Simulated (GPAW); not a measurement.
Wanted: an ASE script for a GPAW 26.7.0 run.

```yaml
Task: relaxation of cell and atoms
Functional: PBEsol
Dispersion: D3(BJ)
Potentials_or_basis: PAW data sets generated in the run's folder for this functional
Cutoff: 600 eV
Basis: pw
k_mesh: 6 × 6 × 6
Occupations: fermi-dirac, width 0.05 eV
Spin: no spin polarisation
Maxiter: 150
Optimizer: BFGS
Fmax: 0.02 eV/Å
Max_steps: 60
Convergence: density=1e-05 forces=0.0001
```

Crystal: Sb.

```
Sb
1.0
     2.15420    1.24373    3.75800
    -2.15420    1.24373    3.75800
     0.00000   -2.48746    3.75800
Sb
2
Direct
  0.76651 0.76651 0.76651
  0.23349 0.23349 0.23349
```

One way to write it, as run:

run.py

```python
from ase import Atoms
from ase.calculators.mixing import SumCalculator
from ase.filters import FrechetCellFilter
from ase.io import write
from ase.optimize import BFGS
from dftd3.ase import DFTD3
from gpaw import GPAW, PW, setup_paths

setup_paths.insert(0, '.')

atoms = Atoms(['Sb', 'Sb'],
              cell=[[2.1542, 1.2437279499, 3.758],
                    [-2.1542, 1.2437279499, 3.758],
                    [0.0, -2.4874558998, 3.758]],
              scaled_positions=[[0.76651, 0.76651, 0.76651],
                                [0.23349, 0.23349, 0.23349]],
              pbc=True)

calc = GPAW(mode=PW(600),
            xc='PBEsol',
            kpts={'size': (6, 6, 6), 'gamma': True},
            occupations={'name': 'fermi-dirac', 'width': 0.05},
            nbands=25,
            convergence={'density': 1e-05, 'forces': 0.0001},
            maxiter=150,
            txt='gpaw.txt')
atoms.calc = SumCalculator([calc, DFTD3(method='pbesol', damping='d3bj')])
opt = BFGS(FrechetCellFilter(atoms), trajectory='relax.traj', logfile='-')
done = opt.run(fmax=0.02, steps=60)
calc.write('gs.gpw')
write('result.traj', atoms)
print('Converged:', done)
print('Cell:', atoms.cell.cellpar().round(4))
print('Volume:', round(atoms.get_volume(), 4))
print(atoms.get_scaled_positions().round(5))
```

Potentials or basis: PAW data sets generated in the run's folder for this functional, pw.

Command:

```console
$ gpaw-setup -f PBEsol Sb
$ OMP_NUM_THREADS=1 python run.py
```

Results of the run:

| Item | Value |
| --- | --- |
| Relaxed volume | 28.35 Å³/atom |
| Relaxed cell | a = 4.372 Å, b = 4.372 Å, c = 4.372 Å, α = 58.24°, β = 58.24°, γ = 58.24° |
| Space group after relaxing (to 0.05 Å) | R-3m (No. 166) |
| Energy gained by relaxing | 16.9 meV/atom |
| Ionic steps | 10 |
| Pressure after relaxing | 0.0 GPa |
| Largest force after relaxing | 0.004 eV/Å |
| Band gap on the k mesh | none (metal or under the smearing width) |
| Dispersion energy per atom | -0.481 eV |

Caveat: the real-space grid changes only in steps as the cell moves; pairwise dispersion overbinds metals, which lowers pressure and volume.

Wall time 7.7 min on 1 thread of Intel(R) Xeon(R) Processor @ 2.50GHz (Skylake/Cascade Lake) (shared host), peak memory 0.39 GiB.
